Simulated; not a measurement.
Two runs on InHg

The cell is COD entry 2106113, as deposited and not checked against the literature; nothing was relaxed.

First run: DFT, PBE, all-electron LAPW, scalar-relativistic.

Command: `dft run input.yaml --threads 1 --pin off --max-ram 2048MiB --backend cpu --events-out ev --progress --plain --runs-dir out` The run took 34 s on 1 thread of Arm Neoverse V1 (shared host), peak memory 0.51 GiB.

```yaml
crystal:
  lattice:
    - [1.7860015713, 1.031148488, 4.38933]
    - [-1.7860015713, 1.031148488, 4.38933]
    - [0.0, -2.062296976, 4.38933]
  atoms:
    - { symbol: In, position: [0.5, 0.5, 0.5] }
    - { symbol: Hg, position: [0.0, 0.0, 0.0] }
kpoints:
  mp_grid: { grid: [11, 11, 11] }
scf:
  occupations: { method: fermi_dirac, width: 0.05 }
hamiltonian:
  xc: pbe
  pseudopotentials: { kind: all_electron, lapw: { basis_error: 0.001 } }
output:
  forces: true
  stress: true
  eigenvalues: true
basis:
  ecutwfc: 120
```

Result: converged; pressure 4.84 GPa; 8 SCF iterations.

No spin–orbit coupling, which matters for the heavy atoms here.

The input is then changed:

```diff
@@ -8,9 +8,9 @@
     - { symbol: Hg, position: [0.0, 0.0, 0.0] }
 kpoints:
-  mp_grid: { grid: [11, 11, 11] }
+  mp_grid: { grid: [9, 9, 9] }
 scf:
   occupations: { method: fermi_dirac, width: 0.05 }
 hamiltonian:
-  xc: pbe
+  xc: revpbe
   pseudopotentials: { kind: all_electron, lapw: { basis_error: 0.001 } }
 output:
```

Q: What does the second run give?

A: It converged; pressure 6.37 GPa; 8 SCF iterations.

The results part of its log:

```
SCF 1 converged in 8 iterations: F = -693892.043399 eV  dr2 = 9.28e-9
the basis misses lapw.basis_error, or isn't shown to meet it; the report's basis errors tell why
SCF converged after 8 iterations
Free energy (F): -693892.043399 eV
Harris-Foulkes:  -693892.043399 eV  (|F-HF|=1.07e-8)
Internal energy: -693892.035271 eV  (E = F + TS)
E sigma→0 (E₀):  -693892.039335 eV
Entropy (-TS):   -0.008128 eV (-4.064 meV/atom)
Fermi energy:    16.386737 eV
--- Per-component energies (eV) ---
  E_band       = -1933.136050
  E_kinetic    = 778750.561221
  E_xc         = -14505.811418
  E_electrostatic = -1458136.785074  (all electrons and nuclei)
  E_smearing   = -0.008128  (= −TS)
  E_closure    = 0.000000  (closes the sum)
  E_atoms      = -693890.157676  (free atoms, spherical and without spin; not in F)
  Σ components = -693892.043399   (vs F -693892.043399, Δ=0.00e0)
  Basis errors (estimates in eV, not in F): energy 2.8e-2 per atom: plane waves 2.8e-2 (2.0e-2 summed), levels above the bands 6.8e-72, relativity 1.4e-8, radial functions 2.2e-5, core shells 5.8e-7; eigenvalues (radial functions only) 2.0e-6; not estimated: angular momenta, meshes, grids; target (lapw.basis_error) 1.0e-3, missed at the typed basis.ecutwfc; muffin-tin radii In 1.494 Å, Hg 1.518 Å
--- Forces (eV/Å), atoms counted from 1 ---
  atom   1  In     0.00000000    -0.00000000    -0.00000000
  atom   2  Hg     0.00000000     0.00000000     0.00000000
  max |Σ_I F_I| component: 2.10e-30 eV/Å
--- Stress (GPa, compression-positive) ---
        5.647511      -0.000000       0.000000
       -0.000000       5.647511      -0.000000
        0.000000      -0.000000       7.809290
  P = ⅓ Tr σ = 6.3681 GPa (63.681 kbar)
--- Band table (eV; the first three rows and the last of 85) ---
  k-point 0: bands = ["-99.2384", "-98.9259", "-76.9033", "-76.9027", "-76.9022", "-76.9022", "-76.8966", "-76.8966", "-76.8934", "-57.7213", "-57.7213", "-57.7047", "-47.4049", "-47.3615", "-47.3615", "1.6242", "1.6444", "1.6444", "1.7313", "1.7313", "6.6731", "8.7942", "9.1246", "9.1246", "9.3529", "9.3529", "15.3079", "16.8670", "22.9389", "22.9389", "25.9054", "26.7204", "26.9861"]
  k-point 1: bands = ["-99.2384", "-98.9258", "-76.9033", "-76.9027", "-76.9022", "-76.9022", "-76.8966", "-76.8966", "-76.8934", "-57.7215", "-57.7213", "-57.7047", "-47.4048", "-47.3622", "-47.3617", "1.6313", "1.6482", "1.6644", "1.7221", "1.7330", "6.8922", "8.8465", "9.0941", "9.1827", "9.2661", "9.3244", "15.3631", "17.2160", "21.4207", "22.6871", "25.2685", "25.4818", "26.2345"]
  k-point 2: bands = ["-99.2384", "-98.9258", "-76.9033", "-76.9027", "-76.9022", "-76.9022", "-76.8966", "-76.8966", "-76.8934", "-57.7220", "-57.7215", "-57.7046", "-47.4047", "-47.3640", "-47.3622", "1.6182", "1.6861", "1.7006", "1.7055", "1.7457", "7.5178", "8.8558", "9.0694", "9.1804", "9.2407", "9.3434", "15.4131", "18.0116", "19.1519", "22.2008", "23.0572", "24.5531", "24.8394"]
  k-point 84: bands = ["-99.2384", "-98.9259", "-76.9033", "-76.9027", "-76.9022", "-76.9022", "-76.8966", "-76.8966", "-76.8934", "-57.7215", "-57.7213", "-57.7047", "-47.4049", "-47.3622", "-47.3617", "1.6473", "1.6696", "1.6803", "1.7369", "1.7521", "8.6187", "8.6681", "9.0719", "9.0928", "9.2897", "9.5018", "9.7855", "21.4437", "22.7990", "24.0348", "26.3045", "26.5386", "26.8590"]
```
